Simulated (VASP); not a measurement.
# MgO2 (Pa-3) in VASP: notebook

The runs below take MgO2 through relaxation of cell and atoms, single point, with BLYP+D3, BLYP+D4, PBE, revPBE.

All numbers are computed with VASP 6.6.1; they aren't measurements. Logs are shortened: lines on timing, memory, paths and dates and some standing lists are left out, and cuts for length are marked.

## 1. The crystal as given

It takes space group Pa-3 (No. 205, cubic). The conventional cell has a = 4.829 Å, b = 4.829 Å, c = 4.829 Å, α = 90.00°, β = 90.00°, γ = 90.00°. Mg (site symmetry -3) is surrounded by 6 O at 2.07 Å. O (site symmetry 3) is surrounded by 1 O at 1.50 Å.

The cell is a database's computed one.

## 2. Relaxation of cell and atoms, BLYP+D3

File INCAR:

```
SYSTEM = MgO2
PREC     = Accurate       ! precision mode
ENCUT    = 600            ! plane-wave cutoff, eV
EDIFF    = 1E-6           ! SCF threshold, eV
ISMEAR   = -1             ! smearing method
SIGMA    = 0.05           ! smearing width, eV
LREAL    = .FALSE.        ! projectors in reciprocal space
LASPH    = .TRUE.         ! aspherical terms in the spheres
NELM     = 100            ! most SCF steps
ALGO     = Normal         ! electronic algorithm
ISIF     = 3              ! what is computed and relaxed
LWAVE    = .FALSE.        ! write WAVECAR
LCHARG   = .FALSE.        ! write CHGCAR
GGA      = B5             ! functional
ALDAX    = 1.0          
AGGAX    = 1.0          
AGGAC    = 1.0          
ALDAC    = 0.0          
IVDW     = 11             ! dispersion correction
VDW_S6   = 1.0          
VDW_S8   = 1.682        
VDW_SR   = 1.094        
VDW_SR8  = 1.0          
IBRION   = 2              ! ionic algorithm
NSW      = 40             ! ionic steps
EDIFFG   = -0.005         ! ionic threshold
```

File KPOINTS:

```
Automatic mesh
0
G
  6 6 6
  0 0 0
```

File POSCAR:

```
MgO2
1.0
    4.8286124700      0.0000000000      0.0000000000
    0.0000000000      4.8286124700      0.0000000000
    0.0000000000      0.0000000000      4.8286124700
Mg O
4 8
Direct
    0.0000000000      0.0000000000      0.0000000000
    0.5000000000      0.0000000000      0.5000000000
    0.5000000000      0.5000000000      0.0000000000
    0.0000000000      0.5000000000      0.5000000000
    0.5894244400      0.9105755600      0.0894244400
    0.9105755600      0.0894244400      0.5894244400
    0.0894244400      0.5894244400      0.9105755600
    0.4105755600      0.4105755600      0.4105755600
    0.5894244400      0.5894244400      0.5894244400
    0.9105755600      0.4105755600      0.0894244400
    0.0894244400      0.9105755600      0.4105755600
    0.4105755600      0.0894244400      0.9105755600
```

Potentials or basis: VASP PAW PBE potentials, release 64 (Mg, O).

The run is started by

```console
$ cat potpaw_PBE.64/Mg/POTCAR potpaw_PBE.64/O/POTCAR > POTCAR
$ mpirun -np 1 vasp_std > vasp.out
```

OUTCAR:

```text
SYSTEM = MgO2
   PREC = Accurate
   ENCUT = 600
   EDIFF = 1E-6
   ISMEAR = -1
   LREAL = .FALSE.
   LASPH = .TRUE.
   NELM = 100
   ISIF = 3
   GGA = B5
   IVDW = 11
   IBRION = 2
   NSW = 40
   EDIFFG = -0.005
 IVDW          = 11

 ion  position               nearest neighbor table
   1  0.000  0.000  0.000-   5 2.07   6 2.07   7 2.07  10 2.07  11 2.07  12 2.07   2 3.41   3 3.41
                             4 3.41   2 3.41   4 3.41   3 3.41   4 3.41   4 3.41   2 3.41   3 3.41
   2  0.500  0.000  0.500-   5 2.07   6 2.07   8 2.07   9 2.07  11 2.07  12 2.07   1 3.41   3 3.41
                             4 3.41   1 3.41   3 3.41   3 3.41   4 3.41   3 3.41   1 3.41   4 3.41
   3  0.500  0.500  0.000-   5 2.07   7 2.07   8 2.07   9 2.07  10 2.07  12 2.07   1 3.41   2 3.41
                             4 3.41   2 3.41   4 3.41   1 3.41   2 3.41   2 3.41   1 3.41   4 3.41
   4  0.000  0.500  0.500-   6 2.07   7 2.07   8 2.07   9 2.07  10 2.07  11 2.07   1 3.41   2 3.41
                             3 3.41   1 3.41   3 3.41   1 3.41   2 3.41   1 3.41   2 3.41   3 3.41
   5  0.589  0.911  0.089-  12 1.50   2 2.07   3 2.07   1 2.07
   6  0.911  0.089  0.589-  11 1.50   2 2.07   4 2.07   1 2.07
   7  0.089  0.589  0.911-  10 1.50   3 2.07   4 2.07   1 2.07
   8  0.411  0.411  0.411-   9 1.50   3 2.07   4 2.07   2 2.07
   9  0.589  0.589  0.589-   8 1.50   3 2.07   4 2.07   2 2.07
  10  0.911  0.411  0.089-   7 1.50   3 2.07   4 2.07   1 2.07
  11  0.089  0.911  0.411-   6 1.50   2 2.07   4 2.07   1 2.07
  12  0.411  0.089  0.911-   5 1.50   2 2.07   3 2.07   1 2.07

  LATTYP: Found a simple cubic cell.
 ALAT       =     4.8286124700

  Lattice vectors:

 A1 = (   4.8286124700,   0.0000000000,   0.0000000000)
 A2 = (   0.0000000000,   4.8286124700,   0.0000000000)
 A3 = (   0.0000000000,   0.0000000000,   4.8286124700)

Analysis of symmetry for initial positions (statically):
=====================================================================
 Subroutine PRICEL returns:
 Original cell was already a primitive cell.

 Routine SETGRP: Setting up the symmetry group for a
 simple cubic supercell.

 Subroutine GETGRP returns: Found 24 space group operations
 (whereof  6 operations were pure point group operations)
 out of a pool of 48 trial point group operations.

The static configuration has the point symmetry S_6 .
 The point group associated with its full space group is T_h .

Analysis of symmetry for dynamics (positions and initial velocities):
=====================================================================
 Subroutine PRICEL returns:
 Original cell was already a primitive cell.

 Routine SETGRP: Setting up the symmetry group for a
 simple cubic supercell.

 Subroutine GETGRP returns: Found 24 space group operations
 (whereof  6 operations were pure point group operations)
 out of a pool of 48 trial point group operations.

The dynamic configuration has the point symmetry S_6 .
[... 103 lines left out ...]
   total plane-waves  NPLWV =  64000
   dimension x,y,z NGX =    40 NGY =   40 NGZ =   40
   dimension x,y,z NGXF=    80 NGYF=   80 NGZF=   80
   ions per type =               4   8
   NGX,Y,Z   is equivalent  to a cutoff of  13.77, 13.77, 13.77 a.u.
   NGXF,Y,Z  is equivalent  to a cutoff of  27.54, 27.54, 27.54 a.u.
 SYSTEM =  MgO2
   PREC   = accura    normal or accurate (medium, high low for compatibility)
   ISTART =      0    job   : 0-new  1-cont  2-samecut
   ICHARG =      2    charge: 1-file 2-atom 10-const
   ISPIN  =      1    spin polarized calculation?
   LNONCOLLINEAR =      F non collinear calculations
   LSORBIT =      F    spin-orbit coupling
   LASPH  =      T    aspherical Exc in radial PAW
   ENCUT  =  600.0 eV  44.10 Ry    6.64 a.u.   9.64  9.64  9.64*2*pi/ulx,y,z
   NELM   =    100;   NELMIN=  2; NELMDL= -5     # of ELM steps
   EDIFF  = 0.1E-05   stopping-criterion for ELM
   LREAL  =      F    real-space projection
   EDIFFG = -.5E-02   stopping-criterion for IOM
   NSW    =     40    number of steps for IOM
   IBRION =      2    ionic relax: 0-MD 1-quasi-New 2-CG
   NFREE  =      1    steps in history (QN), initial steepest desc. (CG)
   ISIF   =      3    stress and relaxation
   ISYM   =      2    0-nonsym 1-usesym 2-fastsym
   POTIM  = 0.5000    time-step for ionic-motion
   TEBEG  =    0.0;   TEEND  =   0.0 temperature during run
   PSTRESS=    0.0 pullay stress
   NELECT =      56.0000    total number of electrons
   NUPDOWN=      -1.0000    fix difference up-down
   EMIN   =  10.00;   EMAX   =-10.00  energy-range for DOS
   EFERMI =   0.00;   METHOD = LEGACY
   ISMEAR =    -1;   SIGMA  =   0.05  broadening in eV -4-tet -1-fermi 0-gaus
   EFERMI_NEDOS =   21; number of points for ismear=-14 and -15
   IALGO  =     38    algorithm
   IMIX   =      4    mixing-type and parameters
     AMIX     =   0.40;   BMIX     =  1.00
     AMIX_MAG =   1.60;   BMIX_MAG =  1.00
  volume/ion in A,a.u.               =       9.38        63.31
  Fermi-wavevector in a.u.,A,eV,Ry     =   1.297125  2.451211 22.892254  1.682533
  Thomas-Fermi vector in A             =   2.428537
   LORBIT       =      0    0 simple, 1 ext, 2 COOP (PROOUT), +10 PAW based schemes
   GGA     = B5    functional components
   LHFCALC =     F    Hartree Fock is set to
   AEXX    =    0.0000 exact exchange contribution
   IVDW    =    11    specifies the selected vdW correction
   LEPSILON=     F    determine dielectric tensor
   LRPA    =     F    only Hartree local field effects (RPA)
 conjugate gradient relaxation of ions
 non-spin polarized calculation
  energy-cutoff  :      600.00
  volume of cell :      112.58
 maximum number of plane-waves:      3840
 NGX is ok and might be reduce to    40
   NGX = 19   NGY = 19   NGZ = 19

--------------------------------------- Ionic step        1  -------------------------------------------

 number of electron      55.9999988 magnetization

 Free energy of the ion-electron system (eV)
  ---------------------------------------------------
  ext. energy  EPLUGINS =         0.00000000
  ---------------------------------------------------
  free energy    TOTEN  =       -63.18071906 eV

  energy without entropy =      -63.18071906  energy(sigma->0) =      -63.18071906

------------------------ aborting loop because EDIFF is reached ----------------------------------------

 Edisp (eV)   -3.14793

 E8    (eV) :    -2.0231
[... 341 lines left out ...]
--------------------------------------- Ionic step        8  -------------------------------------------

 number of electron      55.9999988 magnetization

 Free energy of the ion-electron system (eV)
  ---------------------------------------------------
  ext. energy  EPLUGINS =         0.00000000
  ---------------------------------------------------
  free energy    TOTEN  =       -63.34845773 eV

  energy without entropy =      -63.34845773  energy(sigma->0) =      -63.34845773

 E-fermi :   3.8579     XC(G=0): -10.1949

 val. band max:        2.7731695371   @ k =   0.0000   0.0000   0.0000
 cond. band min:       6.4882384601   @ k =   0.3333   0.1667   0.1667
 fundamental gap:      3.7150689229
 Fermi energy:         3.8579286405

 k-point     1 :       0.0000    0.0000    0.0000
  band No.  band energies     occupation
      1     -17.6652      2.00000
      2     -16.8830      2.00000
      3     -16.8830      2.00000
      4     -16.8830      2.00000
      5     -11.8362      2.00000
      6     -11.8362      2.00000
[... 944 lines left out ...]
  FREE ENERGIE OF THE ION-ELECTRON SYSTEM (eV)
  ---------------------------------------------------
  free  energy   TOTEN  =       -66.4268346101 eV

  energy  without entropy=      -66.4268346100  energy(sigma->0) =      -66.42683461

 reached required accuracy - stopping structural energy minimisation
```

OSZICAR:

```text
N       E                     dE             d eps       ncg     rms          rms(c)
DAV:   1     0.385824273432E+03    0.38582E+03   -0.33124E+04  1704   0.169E+03
DAV:   2    -0.454768977927E+02   -0.43130E+03   -0.42319E+03  2197   0.340E+02
DAV:   3    -0.693126419905E+02   -0.23836E+02   -0.23703E+02  1985   0.891E+01
[... 58 lines left out ...]
       N       E                     dE             d eps       ncg     rms          rms(c)
DAV:   1    -0.633485024732E+02   -0.76013E-03   -0.45017E-03  1680   0.436E-01    0.519E-02
DAV:   2    -0.633484597856E+02    0.42688E-04   -0.23293E-04  1809   0.884E-02    0.155E-02
DAV:   3    -0.633484579793E+02    0.18063E-05   -0.14578E-05  1804   0.192E-02    0.492E-03
DAV:   4    -0.633484577272E+02    0.25216E-06   -0.13410E-06   886   0.720E-03
   8 F= -.66426835E+02 E0= -.66426835E+02  d E =-.261778E-04
```

Run time: 9.3 min. Hardware: 1 thread of Intel Xeon Platinum 8259CL at 2.50GHz (Skylake/Cascade Lake), shared host; peak memory 0.31 GiB.

Results:

- Free energy: -66.4268 eV
- Relaxed volume: 9.75 Å³/atom
- Relaxed cell: a = 4.892 Å, b = 4.892 Å, c = 4.892 Å, α = 90.00°, β = 90.00°, γ = 90.00°
- Space group after relaxing (to 0.05 Å): Pa-3 (No. 205)
- Energy gained by relaxing: 8.2 meV/atom
- Ionic steps: 8
- Pressure after relaxing: 0.0 GPa
- Band gap on the k mesh: 3.71 eV, indirect (least direct gap 3.82 eV)
- Dispersion energy per atom: -0.257 eV

The path:
```tsv
step	energy change (eV)	largest force (eV/Å)	pressure (GPa)	volume (Å³)
1	0.0000	0.5679	6.09	112.58
2	-0.0198	0.7816	-2.59	118.49
3	-0.0865	0.2199	1.24	115.62
4	-0.0981	0.0071	-0.24	117.23
5	-0.0982	0.0155	-0.08	117.07
6	-0.0982	0.0110	-0.12	117.10
7	-0.0982	0.0148	0.02	117.00
8	-0.0982	0.0002	-0.03	117.05
```

Final structure:
```xyz
12
Lattice="4.8917 0.0000 0.0000 0.0000 4.8917 0.0000 0.0000 0.0000 4.8917" Properties=species:S:1:pos:R:3 pbc="T T T"
Mg    0.0000    4.8917    0.0000
Mg    2.4458    4.8917    2.4458
Mg    2.4458    2.4458    0.0000
Mg    0.0000    2.4458    2.4458
O     2.8876    4.4499    0.4418
O     4.4499    0.4418    2.8876
O     0.4418    2.8876    4.4499
O     2.0041    2.0041    2.0041
O     2.8876    2.8876    2.8876
O     4.4499    2.0041    0.4418
O     0.4418    4.4499    2.0041
O     2.0041    0.4418    4.4499
```

Caveat: the PAW data sets were made with another functional, which shifts forces and pressure a little. A k mesh can miss the band edges.

## 3. Relaxation of cell and atoms, BLYP+D4

File INCAR:

```
SYSTEM = MgO2
PREC     = Accurate       ! precision mode
ENCUT    = 600            ! plane-wave cutoff, eV
EDIFF    = 1E-6           ! SCF threshold, eV
ISMEAR   = -1             ! smearing method
SIGMA    = 0.05           ! smearing width, eV
LREAL    = .False.        ! projectors in reciprocal space
LASPH    = .True.         ! aspherical terms in the spheres
NELM     = 100            ! most SCF steps
ALGO     = Normal         ! electronic algorithm
ISIF     = 3              ! what is computed and relaxed
LWAVE    = .False.        ! write WAVECAR
LCHARG   = .False.        ! write CHGCAR
GGA      = B5             ! functional
ALDAX    = 1.0          
AGGAX    = 1.0          
AGGAC    = 1.0          
ALDAC    = 0.0          
IVDW     = 13             ! dispersion correction
VDW_S6   = 1.0          
VDW_S8   = 2.34076671   
VDW_A1   = 0.44488865   
VDW_A2   = 4.0933009    
IBRION   = 2              ! ionic algorithm
NSW      = 40             ! ionic steps
EDIFFG   = -0.02          ! ionic threshold
```

File KPOINTS:

```
Automatic mesh
0
Gamma
  6 6 6
  0 0 0
```

POSCAR is that of step 2.

Potentials or basis: VASP PAW PBE potentials, release 64 (Mg, O).

The run is started by

```console
$ cat potpaw_PBE.64/Mg/POTCAR potpaw_PBE.64/O/POTCAR > POTCAR
$ mpirun -np 1 vasp_std > vasp.out
```

OUTCAR:

```text
SYSTEM = MgO2
   PREC = Accurate
   ENCUT = 600
   EDIFF = 1E-6
   ISMEAR = -1
   LREAL = .False.
   LASPH = .True.
   NELM = 100
   ISIF = 3
   GGA = B5
   IVDW = 13
   IBRION = 2
   NSW = 40
   EDIFFG = -0.02

 ion  position               nearest neighbor table
   1  0.000  0.000  0.000-   5 2.07   6 2.07   7 2.07  10 2.07  11 2.07  12 2.07   2 3.41   3 3.41
                             4 3.41   2 3.41   4 3.41   3 3.41   4 3.41   4 3.41   2 3.41   3 3.41
   2  0.500  0.000  0.500-   5 2.07   6 2.07   8 2.07   9 2.07  11 2.07  12 2.07   1 3.41   3 3.41
                             4 3.41   1 3.41   3 3.41   3 3.41   4 3.41   3 3.41   1 3.41   4 3.41
   3  0.500  0.500  0.000-   5 2.07   7 2.07   8 2.07   9 2.07  10 2.07  12 2.07   1 3.41   2 3.41
                             4 3.41   2 3.41   4 3.41   1 3.41   2 3.41   2 3.41   1 3.41   4 3.41
   4  0.000  0.500  0.500-   6 2.07   7 2.07   8 2.07   9 2.07  10 2.07  11 2.07   1 3.41   2 3.41
                             3 3.41   1 3.41   3 3.41   1 3.41   2 3.41   1 3.41   2 3.41   3 3.41
   5  0.589  0.911  0.089-  12 1.50   2 2.07   3 2.07   1 2.07
   6  0.911  0.089  0.589-  11 1.50   2 2.07   4 2.07   1 2.07
[... 216 lines left out ...]

  DFT-D4 for vdW energy calculation

  Edisp (eV):   -3.17950
[... 191 lines left out ...]
--------------------------------------- Ionic step        5  -------------------------------------------

 number of electron      55.9999997 magnetization

 Free energy of the ion-electron system (eV)
  ---------------------------------------------------
  ext. energy  EPLUGINS =         0.00000000
  ---------------------------------------------------
  free energy    TOTEN  =       -63.30770668 eV

  energy without entropy =      -63.30770668  energy(sigma->0) =      -63.30770668

 E-fermi :   4.0527     XC(G=0): -10.2717

 val. band max:        2.8806440666   @ k =   0.0000   0.0000   0.0000
 cond. band min:       6.6345007940   @ k =   0.3333   0.1667   0.1667
 fundamental gap:      3.7538567275
 Fermi energy:         4.0527167735

 k-point     1 :       0.0000    0.0000    0.0000
  band No.  band energies     occupation
      1     -17.6239      2.00000
      2     -16.8113      2.00000
      3     -16.8113      2.00000
      4     -16.8113      2.00000
      5     -11.7476      2.00000
      6     -11.7476      2.00000
[... 944 lines left out ...]
  FREE ENERGIE OF THE ION-ELECTRON SYSTEM (eV)
  ---------------------------------------------------
  free  energy   TOTEN  =       -66.4184677733 eV

  energy  without entropy=      -66.4184677733  energy(sigma->0) =      -66.41846777

 reached required accuracy - stopping structural energy minimisation
```

OSZICAR:

```text
N       E                     dE             d eps       ncg     rms          rms(c)
DAV:   1     0.385824273432E+03    0.38582E+03   -0.33124E+04  1704   0.169E+03
DAV:   2    -0.454768977927E+02   -0.43130E+03   -0.42319E+03  2197   0.340E+02
DAV:   3    -0.693126419905E+02   -0.23836E+02   -0.23703E+02  1985   0.891E+01
[... 39 lines left out ...]
DAV:   2    -0.633083218043E+02    0.21140E-01   -0.82523E-02  1764   0.157E+00    0.259E-01
DAV:   3    -0.633078032657E+02    0.51854E-03   -0.50285E-03  1917   0.358E-01    0.748E-02
DAV:   4    -0.633077283051E+02    0.74961E-04   -0.52264E-04  1811   0.124E-01    0.404E-02
DAV:   5    -0.633077074997E+02    0.20805E-04   -0.10647E-04  1806   0.556E-02    0.450E-03
DAV:   6    -0.633077066840E+02    0.81572E-06   -0.11987E-06  1208   0.740E-03
   5 F= -.66418468E+02 E0= -.66418468E+02  d E =-.335171E-02
```

CONTCAR:

```text
MgO2
   1.00000000000000
     4.8657004861138491    0.0000000000000000    0.0000000000000000
    -0.0000000000000000    4.8657004861138491   -0.0000000000000000
    -0.0000000000000000    0.0000000000000000    4.8657004861138491
  Mg              O
     4     8
Direct
     0.0000000000000000    1.0000000000000000    0.0000000000000000
     0.5000000000000000    1.0000000000000000    0.5000000000000000
     0.5000000000000000    0.5000000000000000    0.0000000000000000
     0.0000000000000000    0.5000000000000000    0.5000000000000000
     0.5906620368386576    0.9093379631613424    0.0906620368386576
     0.9093379631613424    0.0906620368386576    0.5906620368386576
     0.0906620368386576    0.5906620368386576    0.9093379631613424
     0.4093379631613424    0.4093379631613424    0.4093379631613424
     0.5906620368386576    0.5906620368386576    0.5906620368386576
     0.9093379631613424    0.4093379631613424    0.0906620368386576
     0.0906620368386576    0.9093379631613424    0.4093379631613424
     0.4093379631613424    0.0906620368386576    0.9093379631613424

  0.00000000E+00  0.00000000E+00  0.00000000E+00
  0.00000000E+00  0.00000000E+00  0.00000000E+00
  0.00000000E+00  0.00000000E+00  0.00000000E+00
  0.00000000E+00  0.00000000E+00  0.00000000E+00
  0.00000000E+00  0.00000000E+00  0.00000000E+00
  0.00000000E+00  0.00000000E+00  0.00000000E+00
  0.00000000E+00  0.00000000E+00  0.00000000E+00
  0.00000000E+00  0.00000000E+00  0.00000000E+00
  0.00000000E+00  0.00000000E+00  0.00000000E+00
  0.00000000E+00  0.00000000E+00  0.00000000E+00
  0.00000000E+00  0.00000000E+00  0.00000000E+00
  0.00000000E+00  0.00000000E+00  0.00000000E+00
```

Run time: 7.2 min. Hardware: 1 thread of Intel Xeon Platinum 8259CL at 2.50GHz (Skylake/Cascade Lake), shared host; peak memory 0.29 GiB.

What came out:

```
Free energy                            : -66.4185 eV
Relaxed volume                         : 9.60 Å³/atom
Relaxed cell                           : a = 4.866 Å, b = 4.866 Å, c = 4.866 Å, α = 90.00°, β = 90.00°, γ = 90.00°
Space group after relaxing (to 0.05 Å) : Pa-3 (No. 205)
Energy gained by relaxing              : 4.9 meV/atom
Ionic steps                            : 5
Pressure after relaxing                : 0.0 GPa
Band gap on the k mesh                 : 3.75 eV, indirect (least direct gap 3.87 eV)
Dispersion energy per atom             : -0.259 eV
```

The path:
| step | energy change (eV) | largest force (eV/Å) | pressure (GPa) | volume (Å³) |
| --- | --- | --- | --- | --- |
| 1 | 0.0000 | 0.6112 | 4.17 | 112.58 |
| 2 | 0.0145 | 0.7548 | -2.65 | 116.61 |
| 3 | -0.0549 | 0.0950 | 0.81 | 114.41 |
| 4 | -0.0549 | 0.0820 | 0.86 | 114.37 |
| 5 | -0.0582 | 0.0019 | 0.01 | 115.20 |

Final structure:
```
Mg O
1.0
     4.86570    0.00000    0.00000
     0.00000    4.86570    0.00000
     0.00000    0.00000    4.86570
Mg O
4 8
Direct
  0.00000 0.00000 0.00000
  0.50000 0.00000 0.50000
  0.50000 0.50000 0.00000
  0.00000 0.50000 0.50000
  0.59066 0.90934 0.09066
  0.90934 0.09066 0.59066
  0.09066 0.59066 0.90934
  0.40934 0.40934 0.40934
  0.59066 0.59066 0.59066
  0.90934 0.40934 0.09066
  0.09066 0.90934 0.40934
  0.40934 0.09066 0.90934
```

Caveat: the PAW data sets were made with another functional, which shifts forces and pressure a little. A k mesh can miss the band edges.

(Continued in part 2 of 2.)
